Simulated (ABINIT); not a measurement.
# WO3 (P6/mmm) in ABINIT: band structure with PBEsol

Aim: the band structure of WO3 with PBEsol.

Everything below comes from runs of ABINIT 10.8.3 (patched build). Logs are shortened: lines on timing, memory, paths and dates and some standing lists are left out, and cuts for length are marked. The log counts tension as positive stress, the text compression.

**1. The crystal as given**

The structure is hexagonal, space group P6/mmm (No. 191). Conventional cell: a = 7.298 Å, b = 7.298 Å, c = 3.899 Å, α = 90.00°, β = 90.00°, γ = 120.00°. Around W (site symmetry mmm) lie 6 O at 1.89 to 1.95 Å. O (site symmetry mm2) has 2 W at 1.89 Å as nearest neighbours. O (site symmetry mmm) has 2 W at 1.95 Å as nearest neighbours.

**2. Band structure, PBEsol**

The input, run.abi:

```
# Datasets: ground state, then fixed potential
ndtset 2

# Pseudopotentials
pp_dirpath "./"
pseudos "W.GGA_PBE-JTH.xml, O.GGA_PBE-JTH.xml"

# Structure
acell 7.298 7.298 3.899 Angstrom
rprim
     1.0000000000     0.0000000000     0.0000000000
    -0.5000000000     0.8660254038     0.0000000000
     0.0000000000     0.0000000000     1.0000000000
ntypat 2
znucl 74 8
natom 12
typat 1 1 1 2 2 2 2 2 2 2 2 2
xred
     0.0000000000     0.5000000000     0.0000000000
     0.5000000000     0.5000000000     0.0000000000
     0.5000000000     0.0000000000     0.0000000000
     0.4240000000     0.2120000000     0.0000000000
     0.2120000000     0.7880000000     0.0000000000
     0.7880000000     0.5760000000     0.0000000000
     0.5760000000     0.7880000000     0.0000000000
     0.7880000000     0.2120000000     0.0000000000
     0.2120000000     0.4240000000     0.0000000000
     0.0000000000     0.5000000000     0.5000000000
     0.5000000000     0.5000000000     0.5000000000
     0.5000000000     0.0000000000     0.5000000000

# Plane-wave basis
ecut 625.861884 eV
pawecutdg 45.0
pawxcdev 0
pawovlp 30

# Exchange and correlation
ixc -116133

# Bands and occupations
occopt 3
tsmear 0.00183747

# SCF cycle
nstep 100

# Output
iomode 3
prtwf 0
prteig 0
prtebands 0
enunit 1
prtden1 1

# Dataset 1
kptopt1 1
ngkpt1 4 4 7
nshiftk1 1
shiftk1 0.0 0.0 0.0
nband1 58
tolvrs1 1.0e-9

# Dataset 2: bands along G-M-K-G-A-L-H-A
iscf2 -2
getden2 1
nband2 64
nbdbuf2 4
tolwfr2 1.0e-11
kptopt2 -7
ndivsm2 5
prteig2 1
prtvol2 -3
kptbounds2
     0.0000000000     0.0000000000     0.0000000000
     0.5000000000     0.0000000000     0.0000000000
     0.3333333333     0.3333333333     0.0000000000
     0.0000000000     0.0000000000     0.0000000000
     0.0000000000     0.0000000000     0.5000000000
     0.5000000000     0.0000000000     0.5000000000
     0.3333333333     0.3333333333     0.5000000000
     0.0000000000     0.0000000000     0.5000000000
```

Potentials or basis: JTH PAW PBE v2.0.

Launch:

```sh
> abinit run.abi > log 2>&1
```

run.abo:

```text
.Version 10.8.3 of ABINIT
 DATASET    1 : space group P6/m m m (#191); Bravais hP (primitive hexag.)
================================================================================
 Values of the parameters that define the memory need for DATASET  1.
     intxc =       0    ionmov =       0      iscf =      17    lmnmax =      18
     lnmax =       6     mgfft =      60  mpssoang =       3    mqgrid =    3607
     natom =      12  nloc_mem =       2    nspden =       1   nspinor =       1
    nsppol =       1      nsym =      24    n1xccc =       1    ntypat =       2
    occopt =       3   xclevel =       2
       mpw =        6430          nfft =      115200          nkpt =          16
 PAW method is used; the additional fine FFT grid is defined by:
   mgfftf=        90    nfftf =    388800
================================================================================
================================================================================

 DATASET    2 : space group P6/m m m (#191); Bravais hP (primitive hexag.)
================================================================================
 Values of the parameters that define the memory need for DATASET  2.
     intxc =       0    ionmov =       0      iscf =      -2    lmnmax =      18
     lnmax =       6     mgfft =      60  mpssoang =       3    mqgrid =    3607
     natom =      12  nloc_mem =       2    nspden =       1   nspinor =       1
    nsppol =       1      nsym =      24    n1xccc =       1    ntypat =       2
    occopt =       3   xclevel =       2
       mpw =        6448          nfft =      115200          nkpt =          63
 PAW method is used; the additional fine FFT grid is defined by:
   mgfftf=        90    nfftf =    388800
================================================================================
================================================================================

--------------------------------------------------------------------------------
------------- Echo of variables that govern the present computation ------------
--------------------------------------------------------------------------------
 -outvars: echo values of preprocessed input variables --------
            acell      1.3791221267E+01  1.3791221267E+01  7.3680421649E+00 Bohr
              amu      1.83850000E+02  1.59994000E+01
             ecut      2.30000000E+01 Hartree
           enunit           1
           getden1          0
[... 1770 lines left out ...]
  -2.26012   -1.97967   -1.92717   -1.92651   -1.92135   -1.07504   -1.07081   -0.91950
  -0.75070   -0.73741   -0.69807   -0.67364   -0.50280   -0.35855   -0.31906   -0.30571
   1.13376    1.24586    1.26887    2.99184    2.99930    4.62888    4.73038    4.74513
[... 536 lines left out ...]
  -6.00416   -5.88073   -5.87842   -5.22523   -5.04384   -4.72317   -4.71519   -2.63797
  -2.58130   -2.50363   -2.20638   -2.16647   -2.00173   -1.95985   -1.92800   -1.85029
  -1.67847   -1.25717   -1.22442   -0.71707   -0.69931    0.50177    0.57400    0.57696
   3.02109    3.02977    4.33314    4.38092    4.38418    5.38454    5.81037    5.86992
   5.87819    8.04288    8.05820    9.31549    9.50520   10.32876   11.36400   12.41570
 kpt#  63, nband= 64, wtk=  1.00000, kpt=  0.0000  0.0000  0.5000 (reduced coord)
 -74.28309  -74.28068  -74.28068  -38.57589  -38.56486  -38.56486  -38.48077  -38.43997
 -38.43859  -38.43859  -38.43142  -38.43142  -17.83667  -17.38345  -17.38345  -15.91911
 -15.83469  -15.83469  -15.60726  -15.52472  -15.52472   -6.62437   -6.48118   -6.48118
  -6.00450   -5.88186   -5.88186   -5.23740   -5.05184   -4.72551   -4.72551   -2.59624
  -2.48559   -2.48559   -2.04912   -2.03532   -1.98583   -1.98583   -1.93128   -1.93128
  -1.87799   -1.27465   -1.27465   -0.69291   -0.69291    0.50571    0.57948    0.57948
   3.00267    3.00267    4.32783    4.37818    4.37818    5.38919    5.82442    5.88532
   5.88532    8.03213    8.03213    9.29115    9.49319   10.31734   11.36227   12.48281

== END DATASET(S) ==============================================================
================================================================================

 -outvars: echo values of variables after computation  --------
            acell      1.3791221267E+01  1.3791221267E+01  7.3680421649E+00 Bohr
           etotal1    -3.5238009948E+02
            fcart1     3.6140072416E-20  1.8070036208E-20 -9.5169066332E-32
                       3.6140072416E-20  1.8070036208E-20 -9.5169066332E-32
                       3.6140072416E-20  1.8070036208E-20 -9.5169066332E-32
                       9.2315848220E-04  5.3298579819E-04 -3.2714366552E-31
                       9.2315848220E-04 -5.3298579819E-04 -9.5169066332E-32
                       3.6140072416E-20 -1.0659715964E-03  4.7584533166E-32
                      -9.2315848220E-04 -5.3298579819E-04  1.3680553285E-31
                      -9.2315848220E-04  5.3298579819E-04  4.7584533166E-31
                       3.6140072416E-20  1.0659715964E-03  3.3309173216E-31
                       3.6140072416E-20  1.8070036208E-20 -9.5169066332E-32
                       3.6140072416E-20  1.8070036208E-20 -9.5169066332E-32
                       3.6140072416E-20  1.8070036208E-20 -9.5169066332E-32
            rprim      1.0000000000E+00  0.0000000000E+00  0.0000000000E+00
                      -5.0000000000E-01  8.6602540380E-01  0.0000000000E+00
                       0.0000000000E+00  0.0000000000E+00  1.0000000000E+00
           strten1    -1.9978999852E-04 -1.9978999894E-04  4.2111828770E-04
                       0.0000000000E+00  0.0000000000E+00  0.0000000000E+00
           xangst     -1.8245000000E+00  3.1601266985E+00  0.0000000000E+00
                       1.8245000000E+00  3.1601266985E+00  0.0000000000E+00
                       3.6490000000E+00  0.0000000000E+00  0.0000000000E+00
                       2.3207640000E+00  1.3398937201E+00  0.0000000000E+00
                      -1.3282360000E+00  4.9803596768E+00  0.0000000000E+00
                       3.6490000000E+00  3.6404659566E+00  0.0000000000E+00
                       1.3282360000E+00  4.9803596768E+00  0.0000000000E+00
                       4.9772360000E+00  1.3398937201E+00  0.0000000000E+00
                       4.7886297871E-17  2.6797874403E+00  0.0000000000E+00
                      -1.8245000000E+00  3.1601266985E+00  1.9495000000E+00
                       1.8245000000E+00  3.1601266985E+00  1.9495000000E+00
                       3.6490000000E+00  0.0000000000E+00  1.9495000000E+00
             xred     -1.5110277470E-17  5.0000000000E-01  0.0000000000E+00
                       5.0000000000E-01  5.0000000000E-01  0.0000000000E+00
                       5.0000000000E-01  0.0000000000E+00  0.0000000000E+00
                       4.2400000000E-01  2.1200000000E-01  0.0000000000E+00
                       2.1200000000E-01  7.8800000000E-01  0.0000000000E+00
                       7.8800000000E-01  5.7600000000E-01  0.0000000000E+00
                       5.7600000000E-01  7.8800000000E-01  0.0000000000E+00
                       7.8800000000E-01  2.1200000000E-01  0.0000000000E+00
                       2.1200000000E-01  4.2400000000E-01  0.0000000000E+00
                      -1.5110277470E-17  5.0000000000E-01  5.0000000000E-01
                       5.0000000000E-01  5.0000000000E-01  5.0000000000E-01
                       5.0000000000E-01  0.0000000000E+00  5.0000000000E-01
 Calculation completed.
```

Wall time 20 min (1 thread of Arm Neoverse V2, shared host); peak memory 0.59 GiB.

Results:

| Property | Result |
| --- | --- |
| Free energy | -9588.7510 eV |
| Pressure | -0.2 GPa |
| Largest force | 0.055 eV/Å |
| Band gap on the k mesh | 0.57 eV, indirect (least direct gap 1.40 eV) |
| Band gap along the path | 0.52 eV, indirect (least direct gap 1.40 eV) |

Forces on the atoms (eV/Å):
```
W    0.000  0.000  0.000
W    0.000  0.000  0.000
W    0.000  0.000  0.000
O    0.047  0.027  0.000
O    0.047 -0.027  0.000
O    0.000 -0.055  0.000
O   -0.047 -0.027  0.000
O   -0.047  0.027  0.000
O    0.000  0.055  0.000
O    0.000  0.000  0.000
O    0.000  0.000  0.000
O    0.000  0.000  0.000
```

Levels at the corners of the path, in eV from the valence-band top:
| point | band 45 | band 46 | band 47 | band 48 | band 49 | band 50 | band 51 | band 52 |
| --- | --- | --- | --- | --- | --- | --- | --- | --- |
| Γ | -1.06 | -0.93 | -0.88 | -0.88 | 0.52 | 0.64 | 0.64 | 2.39 |
| M | -1.16 | -0.90 | -0.87 | -0.81 | 0.60 | 2.53 | 2.60 | 2.62 |
| K | -1.31 | -1.08 | -1.08 | -0.67 | 1.70 | 1.70 | 1.91 | 2.44 |
| Γ | -1.06 | -0.93 | -0.88 | -0.88 | 0.52 | 0.64 | 0.64 | 2.39 |
| A | -1.27 | -0.07 | 0.00 | 0.00 | 2.42 | 2.42 | 3.75 | 3.80 |
| L | -0.59 | -0.54 | -0.44 | -0.03 | 2.66 | 3.54 | 3.78 | 4.15 |
| H | -0.84 | -0.31 | -0.22 | -0.22 | 2.49 | 3.99 | 3.99 | 4.01 |
| A | -1.27 | -0.07 | 0.00 | 0.00 | 2.42 | 2.42 | 3.75 | 3.80 |

Caveat: the PAW data sets were made with another functional, which shifts forces and pressure a little; spin-orbit coupling is left out, which moves the levels of the heavy elements; the atomic spheres overlap. A hybrid or GW would open this gap; PBEsol tends to underestimate it.
